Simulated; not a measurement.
Density of states of TiGe$_{2}$ (Fddd, a = 5.032 Å, b = 8.618 Å, c = 8.753 Å, α = 90.00°, β = 90.00°, γ = 90.00°), in states per eV and primitive cell, averaged over bins of 0.5 eV. Computed with DFT r2SCAN, scalar-relativistic, plane waves, PAW.

Plane waves to 500 eV, a k mesh through Γ of 10×10×10 on the computed 6-atom cell and Gaussian smearing (0.10 eV); no spin polarisation.

The cell is relaxed at this level. The states (both spins) are summed by tetrahedra on a 15×15×15 mesh at the self-consistent density. Energies are bin centres; the table starts no lower than −8 eV and ends at 6 eV, or lower where the solved bands end.

It is a metal at this level.

| E − E_F (eV) | total | Ti 3d | Ge 4p | Ge 4s | Ti 4s |
| --- | --- | --- | --- | --- | --- |
| -7.80 | 1.19 | 0.11 | 0.32 | 0.70 | 0.04 |
| -7.30 | 1.59 | 0.15 | 0.37 | 0.99 | 0.05 |
| -6.80 | 1.29 | 0.13 | 0.29 | 0.82 | 0.03 |
| -6.30 | 0.38 | 0.05 | 0.09 | 0.23 | 0.01 |
| -5.80 | 0.38 | 0.04 | 0.20 | 0.09 | 0.04 |
| -5.30 | 1.39 | 0.13 | 1.03 | 0.10 | 0.10 |
| -4.80 | 2.26 | 0.28 | 1.64 | 0.19 | 0.10 |
| -4.30 | 2.14 | 0.28 | 1.46 | 0.23 | 0.11 |
| -3.80 | 2.14 | 0.30 | 1.45 | 0.24 | 0.08 |
| -3.30 | 2.42 | 0.44 | 1.56 | 0.27 | 0.09 |
| -2.80 | 2.83 | 0.61 | 1.84 | 0.24 | 0.06 |
| -2.30 | 3.58 | 1.02 | 2.21 | 0.22 | 0.04 |
| -1.80 | 3.66 | 1.41 | 1.96 | 0.16 | 0.04 |
| -1.30 | 4.73 | 2.49 | 1.94 | 0.14 | 0.04 |
| -0.80 | 3.79 | 2.36 | 1.20 | 0.11 | 0.02 |
| -0.30 | 2.62 | 1.76 | 0.70 | 0.08 | 0.01 |
| 0.20 | 1.72 | 1.16 | 0.43 | 0.07 | 0.01 |
| 0.70 | 2.64 | 1.84 | 0.57 | 0.15 | 0.01 |
| 1.20 | 4.04 | 3.15 | 0.55 | 0.21 | 0.03 |
| 1.70 | 2.87 | 1.74 | 0.71 | 0.31 | 0.03 |
| 2.20 | 8.54 | 6.22 | 1.30 | 0.83 | 0.04 |
| 2.70 | 4.61 | 3.40 | 0.69 | 0.41 | 0.02 |
| 3.20 | 4.18 | 2.40 | 1.01 | 0.50 | 0.13 |
| 3.70 | 4.35 | 2.07 | 1.48 | 0.41 | 0.19 |
| 4.20 | 4.33 | 1.50 | 1.79 | 0.32 | 0.33 |
| 4.70 | 3.35 | 0.93 | 1.64 | 0.22 | 0.21 |
| 5.20 | 3.12 | 0.67 | 1.66 | 0.15 | 0.22 |
| 5.70 | 3.55 | 0.68 | 2.03 | 0.12 | 0.26 |

The columns after the total are the main Löwdin projections on the occupied valence shells of the potentials; 2 others are left out. The rest of the total lies in those, in shells that are empty in the free atom, which aren't projected, and between the atoms.

Cost: 1 run of about 4 core-minutes, on Intel Xeon 6975P-C (Granite Rapids) (shared hosts).